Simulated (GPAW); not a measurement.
# InGaAs2 (R3m) in GPAW: single point with LDA

Aim: the single point of InGaAs2 with LDA.

Program: GPAW 26.7.0. These are calculated values, not measurements. Logs are shortened: lines on timing, memory, paths and dates and some standing lists are left out, and cuts for length are marked. The log counts tension as positive stress, the text compression.

### 1 The structure

It takes space group R3m (No. 160, trigonal). Conventional cell: a = 4.229 Å, b = 4.229 Å, c = 20.702 Å, α = 90.00°, β = 90.00°, γ = 120.00°. Around In (site symmetry 3m) lie 4 As at 2.62 to 2.68 Å. As (site symmetry 3m) has 3 Ga at 2.56 Å and 1 In at 2.68 Å as nearest neighbours. Around As (site symmetry 3m) lie 1 Ga at 2.48 Å and 3 In at 2.62 Å. Ga (site symmetry 3m) is surrounded by 4 As at 2.48 to 2.56 Å.

The cell comes from a database or a generator and needn't be the stable form of this composition.

### 2 Single point, LDA

Contents of run.py:

```python
from ase import Atoms
from ase.dft.bandgap import bandgap
from ase.io import write
from ase.units import GPa
from gpaw import GPAW, PW

atoms = Atoms(['In', 'As', 'As', 'Ga'],
              cell=[[2.1144150349, 1.2207580896, 6.9005105933],
                    [-2.1144150349, 1.2207580896, 6.9005105933],
                    [0.0, -2.4415161791, 6.9005105933]],
              scaled_positions=[[0.624858, 0.624858, 0.624858],
                                [0.495604, 0.495604, 0.495604],
                                [0.00475, 0.00475, 0.00475],
                                [0.124789, 0.124789, 0.124789]],
              pbc=True)

calc = GPAW(mode=PW(450),
            xc='LDA',
            kpts={'size': (6, 6, 6), 'gamma': True},
            occupations={'name': 'fermi-dirac', 'width': 0.05},
            nbands=25,
            maxiter=120,
            txt='gpaw.txt')
atoms.calc = calc
energy = atoms.get_potential_energy()
forces = atoms.get_forces()
stress = atoms.get_stress()
calc.write('gs.gpw')
write('result.traj', atoms)
print(f'Energy: {energy:.6f} eV')
print('Forces (eV/A):')
print(forces.round(4))
print('Stress (GPa):', (stress / GPa).round(3))
print('Fermi level:', round(calc.get_fermi_level(), 4), 'eV')
print(f'Gap: {bandgap(calc)[0]:.4f} eV, direct: {bandgap(calc, direct=True)[0]:.4f} eV')
```

Potentials or basis: the program's PAW data sets (release 1.2.1) made for this functional, pw.

Started as:

```bash
$ OMP_NUM_THREADS=1 python run.py
```

gpaw.txt:

```text
__  _  _
 | _ |_)|_||  |
 |__||  | ||/\| - 26.7.0

Input parameters:
  mode=PW(ecut=450.00000000000006),
  kpts=MonkhorstPack(size=(6, 6, 6), gamma=True),
  maxiter=120,
  nbands=25,
  occupations=Occupations(name='fermi-dirac', width=0.05),
  xc=XC(name='LDA')

Diagonalizing LCAO Hamiltonian
Converting LCAO to pw mode

       In

       As

       Ga

       As

Atoms  # Å, Bohr magnetons
|   | symbol |         x |        y |         z |    initial magnetic moments |
|---|--------|-----------|----------|-----------|-----------------------------|
| 0 |     In |  0.000000 | 0.000000 | 12.935518 | ( 0.0000,  0.0000,  0.0000) |
| 1 |     As | -0.000000 | 0.000000 | 10.259762 | ( 0.0000,  0.0000,  0.0000) |
| 2 |     As |  0.000000 | 0.000000 |  0.098332 | ( 0.0000,  0.0000,  0.0000) |
| 3 |     Ga |  0.000000 | 0.000000 |  2.583323 | ( 0.0000,  0.0000,  0.0000) |

Unit cell  # Å
| periodic |         x |         y |        z |  lengths |    angles |
|----------|-----------|-----------|----------|----------|-----------|
|      yes |  2.114415 |  1.220758 | 6.900511 | 7.319703 | 33.580184 |
|      yes | -2.114415 |  1.220758 | 6.900511 | 7.319703 | 33.580184 |
|      yes |  0.000000 | -2.441516 | 6.900511 | 7.319703 | 33.580184 |

Number of symmetries: 6
Symmetry operations  # r_c * U_cc + t_c -> r_c
|   | kind |            matrix            |
|---|------|------------------------------|
| 0 |  E   |  1, 0, 0,  0, 1, 0,  0, 0, 1 |
| 1 |  σ   |  1, 0, 0,  0, 0, 1,  0, 1, 0 |
| 2 |  σ   |  0, 1, 0,  1, 0, 0,  0, 0, 1 |
| 3 |  C3  |  0, 1, 0,  0, 0, 1,  1, 0, 0 |
| 4 |  C3  |  0, 0, 1,  1, 0, 0,  0, 1, 0 |
| 5 |  σ   |  0, 0, 1,  0, 1, 0,  1, 0, 0 |

BZ-sampling:
  Number of BZ points: 216
  Number of IBZ points: 32

  Monkhorst-Pack size: [6, 6, 6]
  Monkhorst-Pack shift: [0.08333333333333333, 0.08333333333333333, 0.08333333333333333]

K-points  # in reciprocal-cell coordinates
|     |                                coordinates |     weight |
|-----|--------------------------------------------|------------|
|   0 | (  0.00000000,   0.00000000,   0.00000000) | 0.00462963 |
|   1 | (  0.16666667,   0.00000000,  -0.16666667) | 0.02777778 |
|   2 | (  0.16666667,   0.00000000,   0.00000000) | 0.02777778 |
|   3 | (  0.16666667,   0.16666667,  -0.16666667) | 0.02777778 |
|   4 | (  0.16666667,   0.16666667,   0.00000000) | 0.02777778 |
|   5 | (  0.16666667,   0.16666667,   0.16666667) | 0.00925926 |
|   6 | (  0.33333333,  -0.16666667,  -0.16666667) | 0.02777778 |
|   7 | (  0.33333333,   0.00000000,  -0.33333333) | 0.02777778 |
|   8 | (  0.33333333,   0.00000000,  -0.16666667) | 0.05555556 |
|   9 | (  0.33333333,   0.00000000,   0.00000000) | 0.02777778 |
| ... |                                            |            |
|  31 | (  0.50000000,   0.50000000,   0.50000000) | 0.00462963 |

Plane wave coefficients: 2340
Cutoff: 450.00000000000006 eV

Spin-components: 1 (collinear spins)
Bands:           25
Projectors:      21
Spin-degeneracy: 2
Datatype:        complex128

Parallelization:
  kpt:    1
  domain: 1
  band:   1

Density:
  Valence electrons: 26.0
  Components: 1
  Grid points: [36 36 36]
  Charge: 0.0  # |e|

Potential:
  Grid points: [36 36 36]

species:
  In:
    name:    Indium
    Z:       49.0
    valence: 13
    core:    36
    charge:  0.0  # [|e|]
    compensation charges:
      type: gauss
      rc: 0.36  # [Å]
      lmax: 2
    cutoffs:
      filter: 2.09  # [Å]
      core: 2.48  # [Å]
    projectors
    | kind |    occ | energy [eV] | rcut [Å] |
    |------|--------|-------------|----------|
    |   5s |  2.000 |      -8.474 |    1.185 |
    |   5p |  1.000 |      -2.700 |    1.244 |
    |   4d | 10.000 |     -18.723 |    1.148 |
    |    s |        |      18.738 |    1.185 |
    |    p |        |      24.512 |    1.244 |
    |    d |        |       8.489 |    1.148 |

    Using partial waves for In as LCAO basis

  As:
    name:    Arsenic
    Z:       33.0
    valence: 5
    core:    28
    charge:  0.0  # [|e|]
    compensation charges:
      type: gauss
      rc: 0.33  # [Å]
      lmax: 2
    cutoffs:
      filter: 1.87  # [Å]
      core: 2.96  # [Å]
    projectors
    | kind |    occ | energy [eV] | rcut [Å] |
    |------|--------|-------------|----------|
    |   4s |  2.000 |     -14.691 |    1.058 |
    |   4p |  3.000 |      -5.342 |    1.058 |
    |    s |        |      12.520 |    1.058 |
    |    p |        |      21.869 |    1.058 |
    |    d |        |       0.000 |    1.058 |

    Using partial waves for As as LCAO basis

  Ga:
    name:    Gallium
    Z:       31.0
    valence: 3
    core:    28
    charge:  0.0  # [|e|]
    compensation charges:
      type: gauss
      rc: 0.37  # [Å]
      lmax: 2
    cutoffs:
      filter: 2.06  # [Å]
      core: 4.17  # [Å]
    projectors
    | kind |    occ | energy [eV] | rcut [Å] |
    |------|--------|-------------|----------|
    |   4s |  2.000 |      -9.167 |    1.164 |
    |   4p |  1.000 |      -2.734 |    1.164 |
    |    s |        |      18.045 |    1.164 |
    |    p |        |      24.478 |    1.164 |
    |    d |        |       0.000 |    1.164 |

    Using partial waves for Ga as LCAO basis

Reference energy: -335482.162172  # eV

eigensolver:
  PPCG
  Converge bands: occupied
  niter=2

density mixing:
  MSR1-Mixer
  Pratt-step length: 0.05
  Maximum mixing coefficient: 0.75
  Old densities: 10
  SVD Regularization: 0.005
  Good broyden scale: 1.0
  Trust region scale: 1.0
  Backstep threshold: 4.0
  History deletion threshold: 6.0
  Fourier metric: weight=20.0, sigma=0.015

occupation numbers:
  Fermi-Dirac:
    width: 0.0500  # eV

poisson solver:
  ecut: 3600.0000000000005  # eV

xc functional:
  name: None

convergence criteria:
- Maximum [total energy] change in last 3 cyles: 0.0005 eV / valence electron
- Maximum integral of absolute [dens]ity change: 0.0001 electrons / valence electron
- Maximum integral of absolute [eigenst]ate change: 4e-08 eV^2 / valence electron
maximum number of iterations: 120

SCF iterations
|iter     | |      energy | eigst |  dens |
|---------|-|-------------|-------|-------|
|iter:   1| |  -18.980926 | -0.52 |       |
|iter:   2| |  -18.910617 | -2.51 | -1.09 |
|iter:   3| |  -18.616461 | -2.08 | -1.12 |
|iter:   4| |  -18.609726 | -3.15 | -1.71 |
|iter:   5| |  -18.605106c| -3.63 | -2.16 |
|iter:   6| |  -18.604628c| -4.68 | -2.52 |
|iter:   7| |  -18.604634c| -6.14 | -3.22 |
|iter:   8| |  -18.604636c| -7.06 | -3.78 |
|iter:   9| |  -18.604635c| -8.10c| -4.25c|

Converged in 9 steps
Energy contributions relative to reference atoms: (reference = -335482.162172)

Energy contributions:
  Kinetic:          34.798099
  Coulomb:         -32.729757
  Zero:              0.205683
  External:          0.000000
  Xc:              -20.877970
  Entropy:          -0.001381
  Spinorbit:         0.000000
  ----------------------------
  Free energy:     -18.605325
  Extrapolated:    -18.604635

dipole moment: (-0.000000, -0.000000, -89.640669)  # |e|*Ang

Fermi level: 4.057
Eigenvalues  # (at kpt = [0.000, 0.000, 0.000])
| band index |      eig [eV] | occ [0-2] |
|------------|---------------|-----------|
|          0 |       -10.197 |     2.000 |
|        ... |               |           |
|          6 |        -6.551 |     2.000 |
|          7 |        -2.011 |     2.000 |
|          8 |         2.911 |     2.000 |
|          9 |         2.911 |     2.000 |
|         10 |         3.284 |     2.000 |
|         11 |         3.895 |     1.925 |
[... 8 lines left out ...]
|         20 |        10.891 |     0.000 |
|         21 |        11.107 |     0.000 |
|        ... |               |           |
|         24 |        13.751 |     0.000 |

No gap
No difference between direct/indirect transitions

Forces  # eV/Ang
|       x |        y |        z |
|---------|----------|----------|
| 0.00000 |  0.00000 |  0.00386 |  # In   0
| 0.00000 |  0.00000 |  0.05329 |  # As   1
| 0.00000 | -0.00000 | -0.06912 |  # As   2
| 0.00000 |  0.00000 |  0.01198 |  # Ga   3

Stress tensor  # eV/Ang^3
|         x |         y |         z |
|-----------|-----------|-----------|
|  0.029770 |  0.000000 | -0.000000 |
|  0.000000 |  0.029770 | -0.000000 |
| -0.000000 | -0.000000 |  0.029410 |

# Writing to gs.gpw (mode='')
```

It took 76 s on 1 thread of Arm Neoverse V1, shared host; peak memory 0.23 GiB.

Results:

| Property | Result |
| --- | --- |
| Free energy | -18.6053 eV |
| Pressure | -4.8 GPa |
| Largest force | 0.069 eV/Å |
| Band gap on the k mesh | none (metal or under the smearing width) |

Forces in eV/Å, atoms in the order of the input:
```
In   0.000  0.000  0.004
As   0.000  0.000  0.053
As   0.000  0.000 -0.069
Ga   0.000  0.000  0.012
```

Caveat: the cutoff is short for stress and forces, so pressures can be off by a GPa or more; the program warned that so skewed a cell can give wrong results.
